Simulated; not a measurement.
**LaSe: from the listed structure to its properties**

The task, for LaSe: find the equilibrium cell, compute bands, density of states and charges, compare with the cell as listed and measure the bulk modulus from energies at several volumes.

Program: an electronic-structure code. Level of theory: DFT PBE, scalar-relativistic, plane waves, PAW. These are calculated values, not measurements.

**Experimental background.**

“Elastic constants and high-pressure structural transitions in lanthanum monochalcogenides from experiment and theory”, 2007, arxiv:cond-mat/0701778 reports, for a powder of LaSe: lattice constant a 6.067 Å.

The results are compared with them further down.

## 1. The structure to begin with

The structure is cubic, space group Fm-3m (No. 225). Conventional cell: a = 6.060 Å, b = 6.060 Å, c = 6.060 Å, α = 90.00°, β = 90.00°, γ = 90.00°. La (site symmetry m-3m) is surrounded by 6 Se at 3.03 Å. Se (site symmetry m-3m) is surrounded by 6 La at 3.03 Å.

Coordinates:

```
La Se
1.0
     0.00000    3.03000    3.03000
     3.03000    0.00000    3.03000
     3.03000    3.03000    0.00000
La Se
1 1
Direct
  0.00000 0.00000 0.00000
  0.50000 0.50000 0.50000
```

Source of the structure: the Crystallography Open Database.

## 2. A first look at the start

input.yaml

```yaml
crystal:
  lattice:
    - [0.0, 3.03, 3.03]
    - [3.03, 0.0, 3.03]
    - [3.03, 3.03, 0.0]
  atoms:
    - { symbol: La, position: [0.0, 0.0, 0.0] }
    - { symbol: Se, position: [0.5, 0.5, 0.5] }
basis:
  ecutwfc: 420
kpoints:
  mp_grid: { grid: [6, 6, 6] }
hamiltonian:
  xc: pbe
scf:
  occupations: { method: gaussian, width: 0.1 }
output:
  forces: true
  stress: true
  eigenvalues: true
```

Run with:

```bash
$ dft run input.yaml --threads 1 --pin off --max-ram 2560MiB --backend cpu --events-out ev --progress --plain --runs-dir out
```

Standard output, shortened:

```text
Warning: RAYON_NUM_THREADS=1 ignored (pool sized by the plan → 1); use --threads N
[...]
Pseudopotentials: kind: paw
Pseudopotential: La, paw, valence charge 11, recommended cutoff 420 eV (normal), La.paw
Pseudopotential: Se, paw, valence charge 16, recommended cutoff 420 eV (normal), Se.paw
Functional definition: PBE
[...]
Crystal: 2 atoms, lattice volume = 55.636 Å³
Basis set: ecut = 420 eV, 1067 PW (Γ), exchange–correlation on 60×60×60 points (8 copies of the dense FFT grid, shifted against one another)
Bands: 18, of which v1, the nominal top of the filled ones, is band 14 counted from 1 (13 counted from 0)
Symmetry: 48 space group operations
Space group: Fm-3m (ITA 225), of the structure as read, at distance tolerance 3.8e-5 Å
[...]
SCF converged after 6 iterations
Free energy (F): -11723.175761 eV
[...]
E sigma→0 (E₀):  -11723.172973 eV
Entropy (-TS):   -0.005575 eV (-2.788 meV/atom)
Fermi energy:    12.303259 eV
[...]
--- Forces (eV/Å), atoms counted from 1 ---
  atom   1  La    -0.00000000     0.00000000     0.00000000
  atom   2  Se     0.00000000    -0.00000000    -0.00000000
[...]
--- Stress (GPa, compression-positive) ---
        1.583109       0.000000       0.000000
        0.000000       1.583109       0.000000
        0.000000      -0.000000       1.583109
  P = ⅓ Tr σ = 1.5831 GPa (15.831 kbar)
--- Band table (eV; the first three rows and the last of 16) ---
  k-point 0: bands = ["-36.2701", "-36.2701", "-36.2609", "-36.2609", "-36.2609", "-21.0593", "-4.6470", "-4.6470", "-4.6470", "-1.9472", "9.2507", "9.2507", "9.2507", "12.3229", "12.3229", "12.3229", "13.2149", "13.2149"]
[...]
```

Wall time 0.78 s (1 thread of an x86-64 CPU, shared host); peak memory 0.38 GiB.

From the probe: pressure 1.6 GPa, largest force 0.00 eV/Å, gap on this mesh none (metal). By this gap the next run takes a mesh of 12×12×12.

## 3. Full relaxation

Changes to input.yaml since step 2:

```diff
@@ -11,3 +11,3 @@
 kpoints:
-  mp_grid: { grid: [6, 6, 6] }
+  mp_grid: { grid: [12, 12, 12] }
 hamiltonian:
@@ -20 +20,10 @@
   eigenvalues: true
+  write_density: true
+  write_potential: true
+  elf: true
+  volumetric_format: npy
+relax:
+  adjacent_minimum: "off"
+  f_tol: 0.005
+  max_steps: 80
+  cell: { stress_tol: 0.05 }
```

Run with:

```bash
$ dft run input.yaml --threads 1 --pin off --max-ram 2560MiB --backend cpu --events-out ev --progress --plain --runs-dir out
```

Standard output:

```text
Warning: RAYON_NUM_THREADS=1 ignored (pool sized by the plan → 1); use --threads N
Engine: dft, x86_64-unknown-linux-gnu
[... 4 set-up lines as earlier in the session ...]
  parameter kappa = 0.804
  parameter beta = 0.06672455060314922
  exchange = pbe_x(kappa = kappa, mu = beta*pi^2/3)
  correlation = pbe_c(beta = beta)
Crystal: 2 atoms, lattice volume = 55.636 Å³
Basis set: ecut = 420 eV, 1067 PW (Γ), exchange–correlation on 60×60×60 points (8 copies of the dense FFT grid, shifted against one another)
Bands: 18, of which v1, the nominal top of the filled ones, is band 14 counted from 1 (13 counted from 0)
[... 2 set-up lines as earlier in the session ...]
k-points: 72 of 1728
Non-local potential: La, projectors of the file, l = 0: 3, l = 1: 2, l = 2: 2, l = 3: 3
Non-local potential: Se, projectors of the file, l = 0: 2, l = 1: 2, l = 2: 3, l = 3: 1
PAW form: soft (Blöchl's): semilocal exchange-correlation on the pseudo side does not see the compensation charge
PAW one-centre angular grid: La, 590 points (default); XC on 64 Gauss nodes
PAW one-centre angular grid: Se, 590 points (default); XC on 64 Gauss nodes
Initial density: superposition of atomic densities (neutral atoms: chi_scale 0, normalization atom), corrected by the library's trained network
Initial wavefunctions: pseudopotential atomic-orbital guess
Functional: x = pbe(κ = 0.804, μ = 0.2195149727645171), c = pbe(β = 0.06672455060314922)
SCF iter   1: F=—  HF=-11723.157891 eV  |F-HF|=—  |Δ(HF+E_count)|=         —  Δρ=1.41e-3  dr2=1.09e-3  ethr=1.77e-3  ⟨swp⟩=4.0  Hψ=5151  notcnv=0
preconditioner: auto → Kerker (q_TF=auto, 2.419 Å⁻¹)  [metal: Δε(μ)=0.036 eV  Ē_g=11.628 eV  σ=0.100 eV  W_gap=0.20  n_scr=14 (ndim 8)  ℏωp=19.3 eV  f_vac=0.000  D(μ)=1.07/eV (n_scr^D=8)]
SCF iter   2: F=—  HF=-11723.157147 eV  |F-HF|=—  |Δ(HF+E_count)|=   7.44e-4  Δρ=6.44e-4  dr2=2.02e-4  ethr=4.03e-6  ⟨swp⟩=2.1  Hψ=2768  notcnv=0  defer=15
SCF iter   3: F=—  HF=-11723.157145 eV  |F-HF|=—  |Δ(HF+E_count)|=   2.03e-6  Δρ=1.63e-4  dr2=1.58e-5  ethr=7.49e-7  ⟨swp⟩=2.3  Hψ=2185  notcnv=0  defer=15
SCF iter   4: F=—  HF=-11723.157144 eV  |F-HF|=—  |Δ(HF+E_count)|=   1.42e-7  Δρ=8.30e-5  dr2=5.40e-6  ethr=5.87e-8  ⟨swp⟩=2.2  Hψ=2259  notcnv=0  defer=15
SCF iter   5: F=—  HF=-11723.157146 eV  |F-HF|=—  |Δ(HF+E_count)|=   1.11e-6  Δρ=3.22e-5  dr2=6.56e-7  ethr=2.00e-8  ⟨swp⟩=2.5  Hψ=1937  notcnv=0  defer=15
SCF iter   6: F=-11723.157146 eV  HF=-11723.157146 eV  |F-HF|=2.81e-8  |Δ(HF+E_count)|=   2.89e-7  Δρ=9.30e-6  dr2=6.44e-8  ethr=3.70e-10  ⟨swp⟩=7.5  Hψ=8177  notcnv=0
SCF 1 converged in 6 iterations: F = -11723.157146 eV  dr2 = 6.44e-8
relax step   1: F+E_penalty+E_count = -11723.15714582 eV  Δ(F+E_penalty+E_count) = +0.000e0 eV  max|allowed force component| = 7.363e-30 eV/Å  Δτ_max = 0.0000 Å  P = +1.636 GPa  Ω = 55.636 Å³  (6 SCF iters, dr2 threshold 1.00e-7 eV, accepted)
Crystal: 2 atoms, lattice volume = 58.227 Å³
Basis set: ecut = 420 eV, 1139 PW (Γ), exchange–correlation on 60×60×60 points (8 copies of the dense FFT grid, shifted against one another)
Initial density: handed on by an earlier stage of this run
Initial wavefunctions: those handed on with the density
iter 1 solved again at ethr=1.75e-5 eV; its pass at ethr=3.10e-3 eV (dr2=4.72e-3 eV) is discarded
SCF iter   1: F=—  HF=-11723.158770 eV  |F-HF|=—  |Δ(HF+E_count)|=         —  Δρ=2.05e-3  dr2=4.76e-3  ethr=1.75e-5  ⟨swp⟩=1.1  Hψ=9692  notcnv=0
preconditioner: auto → Kerker (q_TF=auto, 2.400 Å⁻¹)  [metal: Δε(μ)=0.038 eV  Ē_g=11.522 eV  σ=0.100 eV  W_gap=0.21  n_scr=14 (ndim 8)  ℏωp=18.8 eV  f_vac=0.000  D(μ)=1.17/eV (n_scr^D=8)]
SCF iter   2: F=—  HF=-11723.157627 eV  |F-HF|=—  |Δ(HF+E_count)|=   1.14e-3  Δρ=1.09e-3  dr2=1.22e-3  ethr=1.75e-5  ⟨swp⟩=2.0  Hψ=1528  notcnv=0
SCF iter   3: F=—  HF=-11723.157214 eV  |F-HF|=—  |Δ(HF+E_count)|=   4.13e-4  Δρ=3.49e-4  dr2=9.65e-5  ethr=4.51e-6  ⟨swp⟩=2.0  Hψ=2262  notcnv=0
SCF iter   4: F=—  HF=-11723.157167 eV  |F-HF|=—  |Δ(HF+E_count)|=   4.72e-5  Δρ=1.76e-4  dr2=1.75e-5  ethr=3.58e-7  ⟨swp⟩=2.0  Hψ=2265  notcnv=0
SCF iter   5: F=—  HF=-11723.157167 eV  |F-HF|=—  |Δ(HF+E_count)|=   9.00e-8  Δρ=4.61e-5  dr2=2.11e-6  ethr=6.49e-8  ⟨swp⟩=2.0  Hψ=2165  notcnv=0
SCF iter   6: F=-11723.157167 eV  HF=-11723.157167 eV  |F-HF|=4.55e-9  |Δ(HF+E_count)|=   2.39e-7  Δρ=1.50e-5  dr2=1.67e-7  ethr=7.41e-10  ⟨swp⟩=8.4  Hψ=10098  notcnv=0
SCF 2 converged in 6 iterations: F = -11723.157167 eV  dr2 = 1.67e-7
relax step   2: F+E_penalty+E_count = -11723.15716690 eV  Δ(F+E_penalty+E_count) = -2.108e-5 eV  max|allowed force component| = 5.588e-31 eV/Å  Δτ_max = 0.0000 Å  P = -1.490 GPa  Ω = 58.227 Å³  energy of the carried Pulay correction = -9.578e-5 eV  (6 SCF iters, dr2 threshold 2.00e-7 eV, accepted)
Crystal: 2 atoms, lattice volume = 56.963 Å³
iter 1 solved again at ethr=3.78e-6 eV; its pass at ethr=3.10e-3 eV (dr2=1.02e-3 eV) is discarded
SCF iter   1: F=—  HF=-11723.163822 eV  |F-HF|=—  |Δ(HF+E_count)|=         —  Δρ=9.80e-4  dr2=1.06e-3  ethr=3.78e-6  ⟨swp⟩=1.8  Hψ=9461  notcnv=0
preconditioner: auto → Kerker (q_TF=auto, 2.409 Å⁻¹)  [metal: Δε(μ)=0.041 eV  Ē_g=11.534 eV  σ=0.100 eV  W_gap=0.23  n_scr=14 (ndim 8)  ℏωp=19.1 eV  f_vac=0.000  D(μ)=1.13/eV (n_scr^D=8)]
SCF iter   2: F=—  HF=-11723.163563 eV  |F-HF|=—  |Δ(HF+E_count)|=   2.59e-4  Δρ=5.24e-4  dr2=2.76e-4  ethr=3.78e-6  ⟨swp⟩=2.0  Hψ=1530  notcnv=0
SCF iter   3: F=—  HF=-11723.163466 eV  |F-HF|=—  |Δ(HF+E_count)|=   9.70e-5  Δρ=1.47e-4  dr2=1.60e-5  ethr=1.02e-6  ⟨swp⟩=2.1  Hψ=2229  notcnv=0
SCF iter   4: F=—  HF=-11723.163458 eV  |F-HF|=—  |Δ(HF+E_count)|=   7.70e-6  Δρ=6.97e-5  dr2=2.84e-6  ethr=5.91e-8  ⟨swp⟩=2.0  Hψ=2270  notcnv=0
SCF iter   5: F=—  HF=-11723.163458 eV  |F-HF|=—  |Δ(HF+E_count)|=   9.81e-9  Δρ=1.97e-5  dr2=3.64e-7  ethr=1.05e-8  ⟨swp⟩=2.1  Hψ=1911  notcnv=0
SCF iter   6: F=-11723.163458 eV  HF=-11723.163458 eV  |F-HF|=4.46e-9  |Δ(HF+E_count)|=   3.62e-8  Δρ=6.18e-6  dr2=2.88e-8  ethr=7.41e-10  ⟨swp⟩=9.8  Hψ=9746  notcnv=0
SCF 3 converged in 6 iterations: F = -11723.163458 eV  dr2 = 2.88e-8
relax step   3: F+E_penalty+E_count = -11723.16345790 eV  Δ(F+E_penalty+E_count) = -6.291e-3 eV  max|allowed force component| = 1.446e-30 eV/Å  Δτ_max = 0.0000 Å  P = -0.063 GPa  Ω = 56.963 Å³  energy of the carried Pulay correction = -4.959e-5 eV  (6 SCF iters, dr2 threshold 2.00e-7 eV, accepted)
Crystal: 2 atoms, lattice volume = 56.908 Å³
iter 1 solved again at ethr=7.12e-9 eV; its pass at ethr=3.10e-3 eV (dr2=1.92e-6 eV) is discarded
SCF iter   1: F=—  HF=-11723.163473 eV  |F-HF|=—  |Δ(HF+E_count)|=         —  Δρ=4.37e-5  dr2=1.93e-6  ethr=7.12e-9  ⟨swp⟩=2.1  Hψ=9240  notcnv=0
preconditioner: auto → Kerker (q_TF=auto, 2.409 Å⁻¹)  [metal: Δε(μ)=0.042 eV  Ē_g=11.548 eV  σ=0.100 eV  W_gap=0.23  n_scr=14 (ndim 8)  ℏωp=19.1 eV  f_vac=0.000  D(μ)=1.13/eV (n_scr^D=8)]
SCF iter   2: F=—  HF=-11723.163470 eV  |F-HF|=—  |Δ(HF+E_count)|=   2.37e-6  Δρ=2.45e-5  dr2=5.59e-7  ethr=7.12e-9  ⟨swp⟩=2.0  Hψ=1525  notcnv=0
SCF iter   3: F=—  HF=-11723.163470 eV  |F-HF|=—  |Δ(HF+E_count)|=   1.61e-7  Δρ=6.17e-6  dr2=2.96e-8  ethr=2.07e-9  ⟨swp⟩=2.0  Hψ=1654  notcnv=0
SCF iter   4: F=-11723.163470 eV  HF=-11723.163470 eV  |F-HF|=2.19e-9  |Δ(HF+E_count)|=   2.09e-9  Δρ=2.89e-6  dr2=7.63e-9  ethr=3.70e-11  ⟨swp⟩=7.8  Hψ=7684  notcnv=0
SCF 4 converged in 4 iterations: F = -11723.163470 eV  dr2 = 7.63e-9
relax step   4: F+E_penalty+E_count = -11723.16347027 eV  Δ(F+E_penalty+E_count) = -1.236e-5 eV  max|allowed force component| = 7.231e-31 eV/Å  Δτ_max = 0.0000 Å  P = +0.003 GPa  Ω = 56.908 Å³  energy of the carried Pulay correction = -4.757e-5 eV  (4 SCF iters, dr2 threshold 9.98e-9 eV, accepted)
Initial wavefunctions: pseudopotential atomic-orbital guess (no wavefunctions were taken with the density)
iter 1 solved again at ethr=5.70e-8 eV; its pass at ethr=3.10e-3 eV (dr2=1.54e-5 eV) is discarded
SCF iter   1: F=—  HF=-11723.162617 eV  |F-HF|=—  |Δ(HF+E_count)|=         —  Δρ=4.09e-4  dr2=2.03e-6  ethr=5.70e-8  ⟨swp⟩=3.0  Hψ=9218  notcnv=0
SCF iter   2: F=—  HF=-11723.163286 eV  |F-HF|=—  |Δ(HF+E_count)|=   6.68e-4  Δρ=2.07e-4  dr2=5.11e-7  ethr=7.54e-9  ⟨swp⟩=2.0  Hψ=1480  notcnv=0
SCF iter   3: F=—  HF=-11723.163515 eV  |F-HF|=—  |Δ(HF+E_count)|=   2.29e-4  Δρ=2.85e-6  dr2=5.48e-10  ethr=1.89e-9  ⟨swp⟩=1.8  Hψ=1376  notcnv=0
SCF iter   4: F=—  HF=-11723.163515 eV  |F-HF|=—  |Δ(HF+E_count)|=   3.87e-8  Δρ=4.16e-7  dr2=1.30e-10  ethr=1.00e-12  ⟨swp⟩=6.9  Hψ=6771  notcnv=0
SCF iter   5: F=—  HF=-11723.163515 eV  |F-HF|=—  |Δ(HF+E_count)|=  2.36e-11  Δρ=1.74e-7  dr2=2.94e-11  ethr=1.00e-12  ⟨swp⟩=1.0  Hψ=1296  notcnv=0
SCF iter   6: F=-11723.163515 eV  HF=-11723.163515 eV  |F-HF|=3.64e-12  |Δ(HF+E_count)|=  5.46e-12  Δρ=4.52e-8  dr2=1.73e-12  ethr=1.00e-12  ⟨swp⟩=5.0  Hψ=5219  notcnv=0
SCF 5 converged in 6 iterations: F = -11723.163515 eV  dr2 = 1.73e-12
relax step   5: F+E_penalty+E_count = -11723.16351519 eV  Δ(F+E_penalty+E_count) = -4.493e-5 eV  max|allowed force component| = 6.574e-31 eV/Å  Δτ_max = 0.0000 Å  P = +0.002 GPa  Ω = 56.908 Å³  stress off target by 2.21e-3 GPa  SCF on the basis re-selected at this cell (its energy is not comparable with the rows above)  (6 SCF iters)
basis re-selected at this cell: Δ(F+E_penalty+E_count) = -4.493e-5 eV, ΔP = -0.001 GPa vs the last step (what re-selecting the basis moved, of the pressure what is left beyond the Pulay correction that the steps carried, after the strain that the cell walked since its last selection, with what the two solves' SCF thresholds leave and, on support functions, any second-order correction that the steps lacked; it is no measure of the basis error at this ecutwfc). This SCF's stress stands 2.21e-3 GPa from its target on what of the cell is left free (relax.cell.stress_tol is 5.00e-2 GPa) and its largest allowed force component is 6.57e-31 eV/Å (relax.f_tol is 5.00e-3 eV/Å): within both
SCF converged after 6 iterations
Free energy (F): -11723.163515 eV
Harris-Foulkes:  -11723.163515 eV  (|F-HF|=3.64e-12)
Internal energy: -11723.157890 eV  (E = F + TS)
E sigma→0 (E₀):  -11723.160703 eV
Entropy (-TS):   -0.005625 eV (-2.812 meV/atom)
Fermi energy:    11.910495 eV
--- Per-component energies (eV) ---
  E_band       = -385.134177
  E_kinetic    = 311.767966
  E_local      = -2838.937541  (includes V_loc(G=0)·N_el)
  E_nonlocal   = -499.403896
  E_hartree    = 1366.890371
  E_xc         = -244.454086
  E_vxc        = -247.056488  (∫ρ·V_xc dr)
  E_paw        = -7328.518143  (= ΣΔE_a)
  E_vpaw       = 154.715661  (= ΣTr[D̂ρ^β])
  E_aug_tail   = -0.000594  (compensation charges beyond the density's cutoff)
  E_ewald      = -2490.501967
  E_smearing   = -0.005625  (= −TS)
  E_closure    = 0.000000  (closes the sum)
  Σ components = -11723.163515   (vs F -11723.163515, Δ=0.00e0)
--- Forces (eV/Å), atoms counted from 1 ---
  atom   1  La     0.00000000     0.00000000    -0.00000000
  atom   2  Se    -0.00000000     0.00000000     0.00000000
  max |Σ_I F_I| component: 9.20e-31 eV/Å
--- Stress (GPa, compression-positive) ---
        0.002210      -0.000000      -0.000000
        0.000000       0.002210       0.000000
       -0.000000       0.000000       0.002210
  P = ⅓ Tr σ = 0.0022 GPa (0.022 kbar)
--- Band table (eV; the first three rows and the last of 72) ---
  k-point 0: bands = ["-36.5746", "-36.5746", "-36.5660", "-36.5660", "-36.5660", "-21.4229", "-5.0122", "-5.0122", "-5.0122", "-2.2063", "8.9515", "8.9515", "8.9515", "12.0327", "12.0327", "12.0327", "12.8960", "12.8960"]
  k-point 1: bands = ["-36.5746", "-36.5746", "-36.5660", "-36.5660", "-36.5660", "-21.4199", "-5.0915", "-5.0145", "-5.0145", "-2.1070", "8.6694", "8.8010", "8.8010", "12.0045", "12.1239", "12.1239", "13.0338", "13.0338"]
  k-point 2: bands = ["-36.5746", "-36.5746", "-36.5660", "-36.5660", "-36.5660", "-21.4117", "-5.2863", "-5.0206", "-5.0206", "-1.8560", "8.0489", "8.4530", "8.4530", "11.9910", "12.3675", "12.3675", "13.2425", "13.2425"]
  k-point 71: bands = ["-36.5747", "-36.5746", "-36.5659", "-36.5659", "-36.5659", "-21.3633", "-5.3559", "-5.3430", "-5.3430", "-1.6298", "7.4380", "8.1741", "8.1741", "12.3382", "12.3382", "13.3233", "13.3233", "13.3827"]
--- Relaxed structure (4 steps of the walk, 4 accepted, 1 SCFs on fresh bases) ---
  F+E_penalty+E_count = -11723.16351519 eV   max|allowed force component| = 6.574e-31 eV/Å   (the final SCF, on the basis selected at the relaxed cell)
  cell:  # Å, volume = 56.9082 Å³
    - [1.1974124277304636e-33, 3.052917534879728, 3.052917534879728]
    - [3.052917534879728, 6.369215041119487e-34, 3.052917534879728]
    - [3.052917534879728, 3.052917534879728, 9.171669659212062e-34]
  atoms:
    - { symbol: La, position: [-4.2374696246143104e-34, 4.979026808921827e-34, 9.534306655381753e-35] }
    - { symbol: Se, position: [0.5, 0.5, 0.5] }
```

Wall time 12 s (1 thread of an x86-64 CPU, shared host); peak memory 0.45 GiB.

Step by step:

| step | energy from step 1 (eV/cell) | largest force component (eV/Å) | pressure (GPa) | volume (Å³) |
| --- | --- | --- | --- | --- |
| 1 | 0.0000 | 0.0000 | 1.64 | 55.64 |
| 2 | 0.0000 | 0.0000 | -1.49 | 58.23 |
| 3 | -0.0063 | 0.0000 | -0.06 | 56.96 |
| 4 | -0.0063 | 0.0000 | 0.00 | 56.91 |
| 5 | -0.0064 | 0.0000 | 0.00 | 56.91 |

Step 1 is the start. Step 5 repeats the geometry before it on a plane-wave basis chosen anew for that cell, so its energy need not be comparable with the rows above.

Lengths and angles in the start's conventional setting:

|  | before | after | change |
| --- | --- | --- | --- |
| a (Å) | 6.060 | 6.106 | +0.8 % |
| b (Å) | 6.060 | 6.106 | +0.8 % |
| c (Å) | 6.060 | 6.106 | +0.8 % |
| volume (Å³/atom) | 27.82 | 28.45 | +2.3 % |
| shortest distance (Å) | 3.030 | 3.053 | +0.8 % |
| space group (0.01 Å) | Fm-3m | Fm-3m | same |

The run keeps the 48 symmetry operations of the start, so it could not have lowered the symmetry.

Axes a, b and c in the maps are those of this run's conventional cell (a, b, c = 6.106, 6.106, 6.106 Å).

Density in a lattice plane of the grid's cell (edges 6.11 and 6.11 Å, at 0.000 of the third edge), which holds La and Se.

Ten even steps from ' ' (0.06 e/Å³) to '@' (45.31 e/Å³):
```
                      ::==::                    
                                                
                                                
                                                
                                                
                                                
                                                
                                                
==::                                          ::
@@++..                                      ..++
==::                                          ::
                                                
                                                
                                                
                                                
                                                
                                                
                                                
                      ::==::                    
                    ..++@@++..                  
```
Columns run along the first of these edges and rows up along the second, over one cell in 24 and 20 even steps from the bottom left corner. Atoms in the plane (fractional): La at (0.00, 0.00), La at (0.50, 0.50), Se at (0.00, 0.50), Se at (0.50, 0.00).

ELF in the same plane.

Values, 12 rows by 12 columns:
```
0.56 0.81 0.56 0.16 0.73 0.75 0.57 0.75 0.73 0.16 0.56 0.81
0.69 0.56 0.16 0.13 0.57 0.73 0.76 0.73 0.57 0.13 0.16 0.56
0.18 0.16 0.13 0.10 0.13 0.16 0.18 0.16 0.13 0.10 0.13 0.16
0.76 0.73 0.57 0.13 0.16 0.56 0.69 0.56 0.16 0.13 0.57 0.73
0.57 0.75 0.73 0.16 0.56 0.81 0.56 0.81 0.56 0.16 0.73 0.75
0.09 0.57 0.76 0.18 0.69 0.56 0.02 0.56 0.69 0.18 0.76 0.57
0.57 0.75 0.73 0.16 0.56 0.81 0.56 0.81 0.56 0.16 0.73 0.75
0.76 0.73 0.57 0.13 0.16 0.56 0.69 0.56 0.16 0.13 0.57 0.73
0.18 0.16 0.13 0.10 0.13 0.16 0.18 0.16 0.13 0.10 0.13 0.16
0.69 0.56 0.16 0.13 0.57 0.73 0.76 0.73 0.57 0.13 0.16 0.56
0.56 0.81 0.56 0.16 0.73 0.75 0.57 0.75 0.73 0.16 0.56 0.81
0.02 0.56 0.69 0.18 0.76 0.57 0.09 0.57 0.76 0.18 0.69 0.56
```
Columns run along the first of these edges and rows up along the second, over one cell in 12 and 12 even steps from the bottom left corner. Atoms in the plane (fractional): La at (0.00, 0.00), La at (0.50, 0.50), Se at (0.00, 0.50), Se at (0.50, 0.00).

Both are smooth fields of the valence electrons: close to the nuclei they are not physical.

Outside the cores ELF peaks at 0.79 in the shell around Se, 0.9 Å from Se.

[end of part 1 of 2]
